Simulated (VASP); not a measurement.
Input of a VASP 6.6.1 run:

File INCAR:

```
SYSTEM = RbCl
ALGO     = Normal         ! electronic algorithm
EDIFF    = 1E-7           ! SCF threshold, eV
ENCUT    = 520            ! plane-wave cutoff, eV
GGA      = PE             ! functional
ISIF     = 2              ! what is computed and relaxed
ISMEAR   = 0              ! smearing method
LASPH    = .TRUE.         ! aspherical terms in the spheres
LCHARG   = .FALSE.        ! write CHGCAR
LREAL    = .FALSE.        ! projectors in reciprocal space
LWAVE    = .FALSE.        ! write WAVECAR
NBANDS   = 15             ! bands
NELM     = 60             ! most SCF steps
PREC     = Accurate       ! precision mode
SIGMA    = 0.05           ! smearing width, eV
```

The input KPOINTS:

```
k-points
0
G
  7 7 7
  0 0 0
```

The input POSCAR:

```
RbCl
1.0
    3.9359705100      0.0000000000      0.0000000000
    0.0000000000      3.9359705100      0.0000000000
    0.0000000000      0.0000000000      3.9359705100
Rb Cl
1 1
Cartesian
    0.0000000000      0.0000000000      0.0000000000
    1.9679852550      1.9679852550      1.9679852550
```

Potentials or basis: VASP PAW PBE potentials, release 54 (Rb_sv, Cl).

The run is started by

```console
$ cat potpaw_PBE.54/Rb_sv/POTCAR potpaw_PBE.54/Cl/POTCAR > POTCAR
$ mpirun -np 1 vasp_std > vasp.out
```

Problem. Predict the band gap on the k mesh.

Solution. 4.99 eV, indirect (least direct gap 5.06 eV).

Problem. What does it give for the pressure?

Solution. 0.9 GPa.

Caveat: an odd mesh through Γ misses points on the zone boundary, where band edges often lie.

Timing: the PBE single point behind this (2 atoms in its input) took 21 s on one MPI rank of Intel Xeon Platinum 8488C (Sapphire Rapids). The host was shared, so the time is rough.
